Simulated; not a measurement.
CuS — experiment and calculation at the nuclei

Cell of run 1: a computed structure from the Materials Project (it need not be an observed phase).

```cif
data_CuS
_symmetry_space_group_name_H-M 'Cmcm'
_symmetry_Int_Tables_number 63
_cell_length_a 3.7541
_cell_length_b 6.5511
_cell_length_c 16.2929
_cell_angle_alpha 90.000
_cell_angle_beta 90.000
_cell_angle_gamma 90.000
loop_
_atom_site_label
_atom_site_type_symbol
_atom_site_symmetry_multiplicity
_atom_site_Wyckoff_symbol
_atom_site_fract_x
_atom_site_fract_y
_atom_site_fract_z
Cu1 Cu 8 f 0.5000 0.8380 0.1066
Cu4 Cu 4 c 0.5000 0.8640 0.7500
S7 S 8 f 0.5000 0.5042 0.0642
S8 S 4 c 0.5000 0.8048 0.2500
```

One atom of each set is listed; the run and its k-mesh use a cell of 12 atoms with edges of 3.78, 3.78, 16.29 Å.

All runs are DFT with the program (plane waves and PAW, scalar-relativistic unless spin–orbit coupling is named, Γ-centred meshes, Fermi–Dirac smearing) in this cell. Start moments of run 1 (μB): 1 on each Cu, none on the rest.

Run 1: PBE, parallel start moments, atoms as given; 420 eV, 14×14×3 k-points, smearing 0.05 eV.
Run 2: PBE, parallel start moments, atoms relaxed; 420 eV, 14×14×3 k-points, smearing 0.05 eV.
Run 3: r2SCAN, parallel start moments, at the relaxed atoms; 500 eV, 14×14×3 k-points, smearing 0.05 eV.
Run 4: LDA, parallel start moments, at the relaxed atoms; 420 eV, 14×14×3 k-points, smearing 0.05 eV.

Relaxed positions (PBE, cell held):

Cu1 (0.5000, 0.8413, 0.1083)
Cu4 (0.5000, 0.8937, 0.7500)
S7 (0.5000, 0.5067, 0.0648)
S8 (0.5000, 0.7756, 0.2500)

⁶³Cu: I = 3/2, Q = -220.0 mb; ⁶⁵Cu: I = 3/2, Q = -204.0 mb (Pyykkö 2018). C_Q = eQV_zz/h. Zero-field lines follow from the quadrupole Hamiltonian.

Problem. Give NQR line of ⁶³Cu (threefold site), NQR line of ⁶⁵Cu (threefold site), NQR line of ⁶³Cu (fourfold site) for each run, and set them against experiment.

Solution. 

| quantity | unit | measured | run 1 | run 2 | run 3 | run 4 |
| --- | --- | --- | --- | --- | --- | --- |
| NQR line of ⁶³Cu (threefold site) | MHz | 14.88 | 11.9 | 11.8 | 14.9 | 11.5 |
| NQR line of ⁶⁵Cu (threefold site) | MHz | 13.77 | 11.1 | 10.9 | 13.8 | 10.7 |
| NQR line of ⁶³Cu (fourfold site) | MHz | 1.87 | 1.11 | 1.83 | 2.22 | 1.70 |

For the NQR line of ⁶³Cu (threefold site), the closest is run 3 (under 1 %), the farthest run 4 (-23 %). For the NQR line of ⁶⁵Cu (threefold site), the closest is run 3 (under 1 %), the farthest run 4 (-22 %). For the NQR line of ⁶³Cu (fourfold site), the closest is run 2 (-2 %), the farthest run 1 (-41 %). Runs 1 and 2 differ in the positions of the atoms alone.

**Where the measured values come from.**

“Phase transition and anomalous electronic behavior in layered dichalcogenide CuS (covellite) probed by NQR”, 2008, arxiv:0809.0560 reports, for a powder: NQR line of ⁶³Cu (threefold site) 14.88 MHz at 4.2 K; NQR line of ⁶⁵Cu (threefold site) 13.77 MHz at 4.2 K; NQR line of ⁶³Cu (fourfold site) 1.87 MHz at 4.2 K. On the NQR line of ⁶³Cu (fourfold site): broad line (about 150 kHz) close to the spectrometer's lower frequency limit; site assignment made by the authors.

The cell is a computed one and can differ from the measured cell by some per cent in volume. The runs hold the atoms at rest, while the measurements include thermal motion.

In run 3 the program didn't check the stability of the electronic state in full, so a lower one may lie near. In runs 1, 2, 3, 4 there is no gap above 0.1 eV, so the gradients can move by 10 % or more with the k-mesh. In runs 1, 2, 3, 4 the start moments die out. The cell isn't the equilibrium one in run 4 (calculated pressure -6 GPa), and the entry's cell may itself be off.

Timing: 4 timed runs behind this (inputs of 12 atoms) needed 55 s to 4.1 min of wall time each, on 4 threads of Intel Xeon 6975P-C (Granite Rapids). Launch command: `dft run input.yaml --threads 4 --pin off --max-ram 10240MiB --backend cpu --events-out ev --progress --plain --runs-dir out`. The hosts were shared, and the program was a development build.
